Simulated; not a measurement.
# MnSe under changes of volume

One of the cells (24.642 Å³/atom); the others are scaled copies at fixed shape and fractional positions:

```
CELL_PARAMETERS angstrom
0.00000 2.91000 2.91000
2.91000 0.00000 2.91000
2.91000 2.91000 0.00000
ATOMIC_POSITIONS crystal
Se 0.75000 0.75000 0.75000
Mn 0.00000 0.00000 0.00000
```

- Program: an electronic-structure code
- Functional: LDA
- Potentials or basis: built-in PAW
- Cutoff: 420 eV (not typed: the program's choice for these potentials)
- k mesh: 8 × 8 × 8
- Occupations: fermi-dirac, width 0.05 eV
- Spin: collinear spin, ferromagnetic start
- Starting moments: [0.0, 4.0] μB

| volume (Å³/atom) | energy over the lowest point (meV/atom) | pressure (GPa) | moment (μB per cell) |
| --- | --- | --- | --- |
| 23.164 | 0.00 | -1.2 | 4.58 |
| 23.656 | 4.62 | -1.9 | 4.66 |
| 24.149 | ? | ? | ? |
| 24.642 | 20.09 | -3.2 | 4.79 |
| 25.135 | 30.47 | -3.8 | 4.84 |
| 25.628 | 42.97 | -4.5 | 4.87 |
| 26.121 | 57.67 | -5.1 | 4.90 |

Task: What does the run at 24.149 Å³/atom give?

Result: Energy over the lowest point 11.47 meV/atom; pressure -2.6 GPa; moment 4.73 μB per cell.

Worked out: A Birch-Murnaghan fit of order 3 (a polynomial in V^(-2/3)) to the other rows has no minimum within the range. It gives 11.37 meV/atom at 24.149 Å³/atom, against the run's 11.47, and -dE/dV = -2.5 GPa, against -2.6. A parabola through the other rows of the moment, of slope 0.131 μB per Å³/atom there, gives 4.73 μB, against the run's 4.73.

Energies are extrapolated to zero smearing.

Caveats: a cell with one magnetic atom can't hold antiferromagnetic order, which such compounds often take; the PAW data sets come from PBE, with cores solved anew for the run's functional, which leaves a small shift of forces and pressure.

Cost: 7 timed runs behind this (LDA single point; inputs of 2 atoms) took 4.6 to 6.8 s of wall time each (median 5 s), on 2 threads of Arm Neoverse V1. Launch command: `dft run input.yaml --threads 2 --pin off --max-ram 5632MiB --backend cpu --events-out ev --progress --plain --runs-dir out`. The hosts were shared with other jobs. The program was a development build.
